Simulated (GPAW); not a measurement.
Wanted: an ASE script for a GPAW 26.7.0 run.

- Task: band structure
- Functional: PBEsol
- Potentials or basis: PAW data sets generated in the run's folder for this functional
- Cutoff: 600 eV
- Basis: pw
- k mesh: 9 × 9 × 9
- Occupations: fermi-dirac, width 0.05 eV
- Spin: no spin polarisation
- Maxiter: 150
- Band path: GXMGRX,MR
- Band points: 80

AlRh:

```
Rh Al
1.0
     2.97732    0.00000    0.00000
     0.00000    2.97732    0.00000
     0.00000    0.00000    2.97732
Rh Al
1 1
Cartesian
  1.4887 1.4887 1.4887
  0.0000 0.0000 0.0000
```

The cell comes from a database or a generator and needn't be the stable form of this composition.

One way to write it, as run:

run.py

```python
from ase import Atoms
from ase.dft.bandgap import bandgap
from ase.io import write
from ase.units import GPa
from gpaw import GPAW, PW, setup_paths

setup_paths.insert(0, '.')

atoms = Atoms(['Rh', 'Al'],
              cell=[[2.97732247, 0.0, 0.0],
                    [0.0, 2.97732247, 0.0],
                    [0.0, 0.0, 2.97732247]],
              scaled_positions=[[0.5, 0.5, 0.5],
                                [0.0, 0.0, 0.0]],
              pbc=True)

calc = GPAW(mode=PW(600),
            xc='PBEsol',
            kpts={'size': (9, 9, 9), 'gamma': True},
            occupations={'name': 'fermi-dirac', 'width': 0.05},
            nbands=19,
            convergence={'density': 1e-05, 'energy': 1e-05},
            maxiter=150,
            txt='gpaw.txt')
atoms.calc = calc
energy = atoms.get_potential_energy()
forces = atoms.get_forces()
stress = atoms.get_stress()
calc.write('gs.gpw')
write('result.traj', atoms)
print(f'Energy: {energy:.6f} eV')
print('Forces (eV/A):')
print(forces.round(4))
print('Stress (GPa):', (stress / GPa).round(3))
print('Fermi level:', round(calc.get_fermi_level(), 4), 'eV')
print(f'Gap: {bandgap(calc)[0]:.4f} eV, direct: {bandgap(calc, direct=True)[0]:.4f} eV')

path = atoms.cell.bandpath('GXMGRX,MR', npoints=80, eps=1e-4)
bs_calc = calc.fixed_density(kpts=path, symmetry='off', nbands=28,
                             convergence={'bands': 'CBM+6.0', 'eigenstates': 1e-6}, txt='bands.txt')
bs = bs_calc.band_structure()
bs.write('bs.json')
print(f'Gap on the path: {bandgap(bs_calc)[0]:.4f} eV')
```

Potentials or basis: PAW data sets generated in the run's folder for this functional, pw.

Command:

```bash
$ gpaw-setup -f PBEsol Al Rh
$ OMP_NUM_THREADS=1 python run.py
```

It gave:

The pressure is 0.7 GPa and the band gap along the path is none (metal or under the smearing width).

It took 24 s on 1 thread of Arm Neoverse V2, on a shared host, peak memory 0.21 GiB.
